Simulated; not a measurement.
The calculation used an electronic-structure code, DFT PBE, scalar-relativistic, plane waves, PAW. All cells share a 420 eV cutoff and Γ-centred k meshes spaced at most about 0.3 Å⁻¹ (about 0.25 or finer for metals, 2π included). No spin polarisation.

Temperature and zero-point effects are left out.

Compare these two cells of B2W, each relaxed at this level.

1.

```
B W
1.0
     3.02091    0.00000    0.00000
    -1.51045    2.61618    0.00000
     0.00000    0.00000    3.36319
B W
2 1
Cartesian
  0.0000 1.7441 1.6816
  1.5105 0.8721 1.6816
  0.0000 0.0000 0.0000
```

2.

```
B W
1.0
     3.01793    0.00000    0.00000
    -1.50897    2.61361    0.00000
     0.00000    0.00000   14.05266
B W
8 4
Direct
  0.33333 0.66667 0.52299
  0.66667 0.33333 0.47701
  0.00000 0.00000 0.25000
  0.33333 0.66667 0.97701
  0.66667 0.33333 0.25000
  0.66667 0.33333 0.02299
  0.33333 0.66667 0.75000
  0.00000 0.00000 0.75000
  0.33333 0.66667 0.13514
  0.66667 0.33333 0.63514
  0.33333 0.66667 0.36485
  0.66667 0.33333 0.86486
```

Question: Which form is favoured at zero pressure, and by what margin per atom?

Answer: Cell 2 is lower, by 257 meV/atom. Cell 1 has the AlB2 type, space group P6/mmm (No. 191), 8.9 Å³/atom and no gap on its mesh; cell 2 has space group P6_3/mmc (No. 194), 9.2 Å³/atom and no gap. Counting B atoms around W (those within 1.25 times the shortest such distance or 1.15 times the sum of covalent radii), cell 1 has W 12 and cell 2 has W 10. Cell 1 and cell 2 both hold B–B nets. The lower one is the more open, so pressure narrows the difference. In cell 1, B has 3 B at 1.74 Å and 6 W at 2.42 Å; W has 12 B at 2.42 Å. In cell 2, B on a site of symmetry 3m has 3 B at 1.86 Å and 4 W at 2.22–2.35 Å; B on a site of symmetry -6m2 has 3 B at 1.74 Å and 6 W at 2.38 Å; W is surrounded by 10 B at 2.22–2.38 Å; 1 more site not described. Origin: cell 1, reached from a cell as deposited in COD; cell 2, reached from a cell as deposited in COD, among other starts. Shaken at random and relaxed again, cell 1 came back. Shaken at random and relaxed again, cell 2 came back. Checks on cell 2: no imaginary mode at Γ (other wave vectors untested).

These runs have no spin–orbit coupling, which can matter for W.
